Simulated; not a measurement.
Where the states of Cs₂O lie

Space group R-3m:H (No. 166). a = 4.198 Å, b = 4.198 Å, c = 20.094 Å, α = 90.00°, β = 90.00°, γ = 120.00°
| atom | site | symmetry | x | y | z |
| --- | --- | --- | --- | --- | --- |
| Cs | 6c | 3m | 0.3333 | 0.6667 | 0.9245 |
| O | 3a | -3m | 0.0000 | 0.0000 | 0.0000 |

The runs use the primitive cell with vectors (2.099, 1.212, 6.698), (-2.099, 1.212, 6.698), (0.000, -2.424, 6.698) Å, to which the k mesh refers.

Structure from Materials Project entry mp-7988 (possibly hypothetical), not relaxed further.

Spin–orbit coupling is left out, though it moves levels of the heavy atoms by tenths of an eV or more.

These are results of DFT, PBE, all-electron LAPW, scalar-relativistic, not measurements.

The runs use a Γ-centred 8×8×8 k mesh, Fermi–Dirac smearing of 0.01 eV, basis error target 0.5 meV/atom, no spin polarisation.

States per eV and cell, averaged over 0.6 eV, from -9.5 to 4.7 eV, with energies (bin centres) from the valence-band top; empty bins are left out. The partial columns, the largest 3 alone, are projections on Löwdin-orthogonalised atomic shells (those that the program's projection atoms carry: the occupied ones and, for some elements, an empty d or f shell; other empty shells have no column), summed over atoms of an element. Weights on diffuse s and p shells depend on that basis and aren't pure angular character.

```tsv
E (eV)	total	Cs 5p	O 2p	Cs 6s
-9.3	0.47	0.45	0.02	0.00
-8.7	5.71	5.40	0.13	0.10
-8.1	12.22	11.88	0.12	0.08
-7.5	1.59	1.58	0.01	0.00
-0.9	0.90	0.01	0.71	0.12
-0.3	9.10	0.25	7.91	0.36
0.9	0.01	0.00	0.00	0.00
1.5	0.20	0.01	0.02	0.12
2.1	1.16	0.08	0.10	0.72
2.7	2.21	0.06	0.11	0.93
3.3	3.64	0.03	0.12	0.81
3.9	2.42	0.01	0.07	0.36
4.5	1.90	0.01	0.04	0.22
```

Problem. Which of the resolved shells contributes most in the top eV of the valence band?

Solution. O 2p, with 86 % of all states there; Cs 6s follows with 5 %.

Timing: the run behind this (3 atoms in its input) took 34 s of wall time on one thread (processor not recorded). The program was a development build.
